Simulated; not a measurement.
## CaSn3: one input, then a changed one

Structure from Materials Project entry mp-11290 (possibly hypothetical), not relaxed further.

First run: DFT, PBEsol, all-electron LAPW, scalar-relativistic.

Command: `dft run input.yaml --threads 1 --pin off --max-ram 4096MiB --backend cpu --events-out ev --progress --plain --runs-dir out` The run took 92 s on 1 thread of Arm Neoverse V1 (shared host).

```yaml
crystal:
  lattice:
    - [4.74167371, 0.0, 0.0]
    - [0.0, 4.74167371, 0.0]
    - [0.0, 0.0, 4.74167371]
  atoms:
    - { symbol: Ca, position: [0.0, 0.0, 0.0] }
    - { symbol: Sn, position: [0.0, 0.5, 0.5] }
    - { symbol: Sn, position: [0.5, 0.5, 0.0] }
    - { symbol: Sn, position: [0.5, 0.0, 0.5] }
kpoints:
  mp_grid: { grid: [8, 8, 8] }
  band_path:
    path:
      - [0.0, 0.0, 0.0]
      - [0.0, 0.5, 0.0]
      - [0.5, 0.5, 0.0]
      - [0.0, 0.0, 0.0]
      - [0.5, 0.5, 0.5]
      - [0.0, 0.5, 0.0]
      - [0.5, 0.5, 0.5]
      - [0.5, 0.5, 0.0]
    npoints: 14
scf:
  occupations: { method: fermi_dirac, width: 0.05 }
hamiltonian:
  xc: pbesol
  pseudopotentials: { kind: all_electron, lapw: { basis_error: 0.0005 } }
output:
  forces: true
  stress: true
  eigenvalues: true
  fatbands: true
  populations: true
  dos: { projected: true, de: 0.2, e_range: [-14, 8] }
```

Result: converged; pressure -1.58 GPa; no gap on the k mesh; 11 SCF iterations.

No spin–orbit coupling, which matters for the heavy atoms here.

The input is then changed:

```diff
@@ -24,4 +24,6 @@
 scf:
   occupations: { method: fermi_dirac, width: 0.05 }
+  n_extra_bands: 4
+  convergence: { dr2_threshold: 1.0e-05 }
 hamiltonian:
   xc: pbesol
@@ -31,6 +33,4 @@
   stress: true
   eigenvalues: true
-  fatbands: true
   populations: true
-  dos: { projected: true, de: 0.2, e_range: [-14, 8] }
```

**Question.** Predict the outcome of the changed run.

**Answer.** It converged; energy at zero smearing 0.0 meV/atom from the first run; pressure -1.58 GPa; no gap on the k mesh; 7 SCF iterations.

The results part of its log:

```
SCF 1 converged in 7 iterations: F = -522538.210551 eV  dr2 = 7.76e-6
NSCF: frozen V_eff on 99 k-points
SCF converged after 7 iterations
Free energy (F): -522538.210551 eV
Harris-Foulkes:  -522538.210551 eV  (|F-HF|=3.69e-7)
Internal energy: -522538.198917 eV  (E = F + TS)
E sigma→0 (E₀):  -522538.204734 eV
Entropy (-TS):   -0.011634 eV (-2.908 meV/atom)
Fermi energy:    12.709407 eV
--- Per-component energies (eV) ---
  E_band       = -2248.555342
  E_kinetic    = 548705.024302
  E_xc         = -14228.521349
  E_electrostatic = -1057014.701870  (all electrons and nuclei)
  E_smearing   = -0.011634  (= −TS)
  E_closure    = -0.000000  (closes the sum)
  E_atoms      = -522521.638113  (free atoms, spherical and without spin; not in F)
  Σ components = -522538.210551   (vs F -522538.210551, Δ=0.00e0)
  Basis errors (estimates in eV, not in F): energy 8.8e-5 per atom: plane waves 7.1e-5 (5.1e-5 summed), levels above the bands 4.0e-26, relativity 5.5e-9, radial functions 1.7e-5, core shells 1.4e-8; eigenvalues (radial functions only) 5.8e-7; not estimated: angular momenta, meshes, grids; target (lapw.basis_error) 5.0e-4; muffin-tin radii Ca 1.676 Å, Sn 1.676 Å
--- Forces (eV/Å), atoms counted from 1 ---
  atom   1  Ca     0.00000000     0.00000000     0.00000000
  atom   2  Sn     0.00000000     0.00000000     0.00000000
  atom   3  Sn     0.00000000    -0.00000000    -0.00000000
  atom   4  Sn     0.00000000     0.00000000     0.00000000
  max |Σ_I F_I| component: 1.33e-30 eV/Å
--- Stress (GPa, compression-positive) ---
       -1.577476       0.000000      -0.000000
        0.000000      -1.577476       0.000000
       -0.000000       0.000000      -1.577476
  P = ⅓ Tr σ = -1.5775 GPa (-15.775 kbar)
--- Band table (eV; the first three rows and the last of 35) ---
  k-point 0: bands = ["-116.3963", "-116.3961", "-116.3961", "-72.2511", "-72.2511", "-72.2511", "-72.2157", "-72.2157", "-72.2157", "-72.2156", "-72.2156", "-72.2156", "-28.2199", "-9.3476", "-9.3476", "-9.3476", "-8.6728", "-8.6728", "-8.6728", "-8.6642", "-8.5687", "-8.5687", "-8.5269", "-8.5269", "-8.5269", "-8.5130", "-8.5130", "-8.4283", "-8.4282", "-8.4282", "-8.4282", "2.3111", "7.7818", "7.7818", "9.9267", "9.9267", "9.9267", "14.3835", "14.8880", "14.8880", "14.8880", "15.3786"]
  k-point 1: bands = ["-116.3963", "-116.3961", "-116.3961", "-72.2511", "-72.2511", "-72.2511", "-72.2158", "-72.2157", "-72.2157", "-72.2156", "-72.2156", "-72.2156", "-28.2199", "-9.3528", "-9.3508", "-9.3508", "-8.6716", "-8.6635", "-8.6635", "-8.6572", "-8.5674", "-8.5638", "-8.5281", "-8.5240", "-8.5240", "-8.5169", "-8.5129", "-8.4376", "-8.4376", "-8.4327", "-8.4282", "2.4158", "7.1788", "7.8437", "10.0039", "10.0039", "10.4681", "13.8950", "14.2099", "14.2099", "14.7385", "15.4026"]
  k-point 2: bands = ["-116.3963", "-116.3961", "-116.3961", "-72.2511", "-72.2511", "-72.2511", "-72.2158", "-72.2157", "-72.2157", "-72.2156", "-72.2156", "-72.2156", "-28.2197", "-9.3650", "-9.3582", "-9.3582", "-8.6686", "-8.6383", "-8.6372", "-8.6372", "-8.5642", "-8.5502", "-8.5311", "-8.5285", "-8.5171", "-8.5171", "-8.5126", "-8.4639", "-8.4639", "-8.4448", "-8.4282", "2.7234", "6.1294", "8.0105", "10.2167", "10.2167", "11.3721", "12.7960", "13.4494", "13.4494", "15.3534", "15.4632"]
  k-point 34: bands = ["-116.3962", "-116.3962", "-116.3962", "-72.2529", "-72.2502", "-72.2502", "-72.2166", "-72.2166", "-72.2166", "-72.2148", "-72.2148", "-72.2148", "-28.2188", "-9.3589", "-9.3589", "-9.3589", "-8.6181", "-8.6181", "-8.6181", "-8.5963", "-8.5946", "-8.5946", "-8.5946", "-8.5239", "-8.5239", "-8.5239", "-8.5068", "-8.5068", "-8.4359", "-8.4359", "-8.4359", "5.8444", "5.8444", "5.8444", "8.0525", "9.3184", "9.3184", "9.3184", "13.9057", "16.4064", "16.4064", "16.8742"]
--- Löwdin populations: 4 sites ---
  site symbol       q [e]
     0     Ca     18.3378
     1     Sn     50.4199
     2     Sn     50.4199
     3     Sn     50.4199
  spilling = 0.002368 (of n_electrons = 170.000000)
```
